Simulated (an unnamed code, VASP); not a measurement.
Given: the input of a run of VASP 6.6.1 on K.

Contents of INCAR:

```
SYSTEM = K
PREC = Accurate
ENCUT = 520
EDIFF = 1E-7
ISMEAR = -1
SIGMA = 0.05
LREAL = .False.
LASPH = .True.
NELM = 80
ALGO = Normal
ISIF = 2
LWAVE = .False.
LCHARG = .True.
GGA = PE
LELF = .True.
LVHAR = .True.
NBANDS = 10
```

KPOINTS

```
Automatic mesh
0
Gamma
  6 6 6
  0 0 0
```

File POSCAR:

```
K
1.0
    4.2842340000      0.0662860000     -0.0631490000
    0.0662860000      4.3104980000     -0.0386330000
   -0.0631490000     -0.0386330000      4.3390380000
K
1
Direct
   -0.0048490000      0.0001300000      0.0026810000
```

Potentials or basis: VASP PAW PBE potentials, release 64 (K_sv).

Launch:

```console
$ cat potpaw_PBE.64/K_sv/POTCAR > POTCAR
$ mpirun -np 1 vasp_std > vasp.out
```

Question: Translate it to the unnamed code. Potentials there: unnamed-code PAW.

Answer: As run (the cutoff follows the program's own potentials):

The input input.yaml:

```yaml
crystal:
  lattice:
    - [4.284234, 0.066286, -0.063149]
    - [0.066286, 4.310498, -0.038633]
    - [-0.063149, -0.038633, 4.339038]
  atoms:
    - { symbol: K, position: [-0.004849, 0.00013, 0.002681] }
hamiltonian:
  xc: pbe
  pseudopotentials: { kind: paw }
kpoints:
  mp_grid: { grid: [6, 6, 6] }
scf:
  occupations: { method: fermi_dirac, width: 0.05 }
output:
  forces: true
  stress: true
  eigenvalues: true
```

Potentials or basis: unnamed-code PAW.

Run with:

```console
$ dft run input.yaml --threads 2 --pin off --max-ram 5120MiB --backend cpu --events-out ev --progress --plain --runs-dir out
```

Both were run:

|  | VASP | unnamed code | unnamed code less VASP |
| --- | --- | --- | --- |
| gap on the k mesh at the Fermi level (eV) | none | none | - |
| pressure (GPa) | 0.0 | 0.0 | +0.01 |
| largest component of the traceless stress (GPa) | 0.08 | 0.08 | 0.000 |

A gap of «none» marks a metal or a gap that the smearing closes.

Time and hardware:

|  | VASP | unnamed code |
| --- | --- | --- |
| wall time | not given | 2.4 s |
| run on | 1 core | 2 threads |
| processor | AMD EPYC 7R43 (Zen 3) | Arm Neoverse V1 |
| launch command | `mpirun -np 1 vasp_std > vasp.out` | `dft run input.yaml --threads 2 --pin off --max-ram 5120MiB --backend cpu --events-out ev --progress --plain --runs-dir out` |

Each run was timed once on a shared host, so it is rough. A run may also have computed things that aren't shown. The unnamed code was a development build. These times show the scale of the cost.
